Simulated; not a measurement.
# AlAs (F-43m): r²SCAN against PBEsol and LDA

```xyz
2
Lattice="0.0000 2.8390 2.8390 2.8390 0.0000 2.8390 2.8390 2.8390 0.0000" Properties=species:S:1:pos:R:3 pbc="T T T"
Al    0.0000    0.0000    0.0000
As    4.2584    4.2584    4.2584
```

This cell (22.88 Å³ an atom) was relaxed by PAW under r²SCAN, and each functional gets its own cell relaxed so. Quantity: elastic moduli (Hill averages, relaxed ions; θ_D from sound speeds over directions).

Runs: (1) r²SCAN, all-electron LAPW, scalar-relativistic; k mesh 8×8×8, strains of ±0.008, fixed occupations, basis error target 1 meV/atom. (2) PBEsol, all-electron LAPW, scalar-relativistic; k mesh 8×8×8, strains of ±0.003, fixed occupations, basis error target 1 meV/atom. (3) LDA, all-electron LAPW, scalar-relativistic; k mesh 8×8×8, strains of ±0.003, fixed occupations, basis error target 0.5 meV/atom.

Under r²SCAN: B = 75.8 GPa, G = 45.0 GPa, C11 = 117 GPa, C44 = 58.1 GPa, ν = 0.252, θ_D = 403 K.

Q: Which way does PBEsol move the volume, and by how much?

A: a = 5.675 Å, 22.84 Å³ an atom: 0.2 % smaller.

Q: What does PBEsol give for these quantities?

A: 

```csv
quantity,r²SCAN,PBEsol,change
B,75.8 GPa,72.0 GPa,-5 %
G,45.0 GPa,39.7 GPa,-12 %
C11,117 GPa,108 GPa,-8 %
C44,58.1 GPa,51.5 GPa,-11 %
ν,0.252,0.267,+6 %
θ_D,403 K,379 K,-6 %
```

Q: Which way does LDA move the volume, and by how much?

A: a = 5.629 Å, 22.30 Å³ an atom: 2.6 % smaller.

Q: What does LDA give for these quantities?

A: 

| quantity | r²SCAN | LDA | change |
| --- | --- | --- | --- |
| B | 75.8 GPa | 75.3 GPa | under 1 % |
| G | 45.0 GPa | 41.3 GPa | -8 % |
| C11 | 117 GPa | 113 GPa | -4 % |
| C44 | 58.1 GPa | 53.8 GPa | -7 % |
| ν | 0.252 | 0.268 | +6 % |
| θ_D | 403 K | 385 K | -4 % |

Limits of these numbers: constants at zero field, no piezoelectric stiffening.

Wall time of the runs with 2 atoms in the input: PBEsol elastic-constant run, 3 min on one thread of Intel Xeon 6975P-C (Granite Rapids); LDA elastic-constant run, 3 min on one thread of Arm Neoverse V2; r2SCAN elastic-constant run, 7.9 min on one thread of Arm Neoverse V1. Launch command: `dft run input.yaml --threads 1 --pin off --max-ram 2560MiB --backend cpu --events-out ev --progress --plain --runs-dir out`. This isn't a like-for-like benchmark. The hosts were shared, and the program was a development build.
